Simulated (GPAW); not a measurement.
The system is YN.

```xyz
2
Lattice="0.0000 2.4385 2.4385 2.4385 0.0000 2.4385 2.4385 2.4385 0.0000" Properties=species:S:1:pos:R:3 pbc="T T T"
Y     0.0000    0.0000    0.0000
N     2.4385    2.4385    2.4385
```

| Item | Value |
| --- | --- |
| Program | GPAW 26.7.0 |
| Task | single point |
| Functional | PBEsol |
| Potentials or basis | PAW data sets generated in the run's folder for this functional |
| Cutoff | 800 eV |
| Basis | pw |
| k mesh | 9 × 9 × 9 |
| Occupations | fermi-dirac, width 0.05 eV |
| Spin | no spin polarisation |

On this cell: pressure -3.2 GPa; largest force zero by symmetry; band gap on the k mesh 0.17 eV, indirect (least direct gap 0.58 eV).

The same run follows on a disturbed copy (atoms moved at random, drawn with an rms of 0.05 Å):

```
Y N
1.0
     0.00000    2.43850    2.43850
     2.43850    0.00000    2.43850
     2.43850    2.43850    0.00000
Y N
1 1
Direct
  0.01193 0.98222 0.01773
  0.49027 0.50510 0.50827
```

**Question.** What changes?

**Answer.** The energy moves by +2.3 meV/atom; pressure -3.0 GPa; largest force 0.145 eV/Å; band gap on the k mesh 0.28 eV, indirect (least direct gap 0.64 eV).

Forces in eV/Å, atoms in the order of the input:
```
Y    0.045 -0.137  0.004
N   -0.045  0.137 -0.004
```

Stress tensor (GPa, compression positive):
```
-3.26  0.07  0.00
 0.07 -2.26  0.01
 0.00  0.01 -3.50
```

Caveats: an odd mesh through Γ misses points on the zone boundary, where band edges often lie.

Run times: of two timed runs behind this (PBEsol single point; inputs of 2 atoms), the shorter needed 22 s of wall time and the longer 3 min, on one thread of Arm Neoverse V2. The hosts were shared with other jobs, which can slow a run.
